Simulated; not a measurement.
Relaxation of SrC2

Level of theory: DFT PBEsol, scalar-relativistic, plane waves, PAW. (420 eV cutoff, 4×6×4 k-mesh, Gaussian smearing of 0.02 eV, no spin polarisation)

What was changed: uniaxial strain along c, with a, b and atoms relaxed: -6.0 %.

Command:

```bash
dft run input.yaml --threads 1 --pin off --max-ram 2560MiB --backend cpu --events-out ev --progress --plain --runs-dir out
```

Input:

```yaml
crystal:
  lattice:
    - [7.012043642, 0.0, 0.149874648]
    - [0.0, 4.4332547861, 0.0]
    - [-2.1886535981, 0.0, 6.9258549273]
  atoms:
    - { symbol: Sr, position: [0.0, 0.1827817253, 0.25] }
    - { symbol: Sr, position: [0.0, 0.8172182747, 0.75] }
    - { symbol: Sr, position: [0.5, 0.6827817253, 0.25] }
    - { symbol: Sr, position: [0.5, 0.3172182747, 0.75] }
    - { symbol: C, position: [0.7803008937, 0.6392716153, 0.0523319258] }
    - { symbol: C, position: [0.2196991063, 0.6392716153, 0.4476680742] }
    - { symbol: C, position: [0.2196991063, 0.3607283847, 0.9476680742] }
    - { symbol: C, position: [0.7803008937, 0.3607283847, 0.5523319258] }
    - { symbol: C, position: [0.2803008937, 0.1392716153, 0.0523319258] }
    - { symbol: C, position: [0.7196991063, 0.1392716153, 0.4476680742] }
    - { symbol: C, position: [0.7196991063, 0.8607283847, 0.9476680742] }
    - { symbol: C, position: [0.2803008937, 0.8607283847, 0.5523319258] }
basis:
  ecutwfc: 420
kpoints:
  mp_grid: { grid: [4, 6, 4] }
hamiltonian:
  xc: pbesol
scf:
  occupations: { method: gaussian, width: 0.02 }
output:
  forces: true
  stress: true
  eigenvalues: true
relax:
  adjacent_minimum: "off"
  f_tol: 0.008
  max_steps: 40
  cell: { stress_tol: 0.015, fix: [c, angles] }
```

F is the free energy. Steps run on the plane waves of an earlier cell, but the last one, and at times one on the way, on a freshly chosen basis, so a repeated geometry can differ a little in energy. The held parts of the cell keep their stress, so P needn't end at zero.

Steps:

| step | F − F(1) (eV) | largest force component (eV/Å) | V (Å³/atom) | P (GPa) |
| --- | --- | --- | --- | --- |
| 1 | 0.0000 | 1.022 | 18.063 | 3.01 |
| 2 | -0.0295 | 0.302 | 18.633 | -0.20 |
| 3 | -0.0675 | 0.040 | 18.432 | 0.23 |
| 4 | -0.0698 | 0.038 | 18.386 | 0.38 |
| 5 | -0.0698 | 0.006 | 18.423 | 0.34 |
| 6 | -0.0699 | 0.004 | 18.425 | 0.36 |
| 7 | -0.0698 | 0.004 | 18.429 | 0.35 |
| 8 | -0.0771 | 0.007 | 18.429 | 0.39 |
| 9 | -0.0770 | 0.004 | 18.454 | 0.33 |
| 10 | -0.0769 | 0.001 | 18.459 | 0.31 |
| 11 | -0.0774 | 0.001 | 18.459 | 0.31 |

Relaxed structure:

```cif
data_structure
_symmetry_space_group_name_H-M 'P 1'
_symmetry_Int_Tables_number 1
_cell_length_a 6.9358
_cell_length_b 4.5814
_cell_length_c 7.2634
_cell_angle_alpha 90.000
_cell_angle_beta 106.313
_cell_angle_gamma 90.000
_cell_volume 221.51
loop_
_atom_site_label
_atom_site_type_symbol
_atom_site_fract_x
_atom_site_fract_y
_atom_site_fract_z
_atom_site_occupancy
Sr1 Sr 0.00000 0.18984 0.25000 1
Sr2 Sr 0.00000 0.81016 0.75000 1
Sr3 Sr 0.50000 0.68984 0.25000 1
Sr4 Sr 0.50000 0.31016 0.75000 1
C1 C 0.78038 0.63573 0.04737 1
C2 C 0.21962 0.63573 0.45263 1
C3 C 0.21962 0.36427 0.95263 1
C4 C 0.78038 0.36427 0.54737 1
C5 C 0.28038 0.13573 0.04737 1
C6 C 0.71962 0.13573 0.45263 1
C7 C 0.71962 0.86427 0.95263 1
C8 C 0.28038 0.86427 0.54737 1
```

Symmetry: C2/c, No. 15, monoclinic system. The conventional cell has a = 6.936 Å, b = 4.581 Å, c = 7.263 Å, α = 90.00°, β = 106.31°, γ = 90.00°. Sr (site symmetry 2) is surrounded by 10 C at 2.72 to 3.11 Å. Around C (site symmetry 1) lie 1 C at 1.26 Å.

The run converged. It took 3.8 min on 1 thread of Arm Neoverse V2 (shared host), peak memory 0.61 GiB.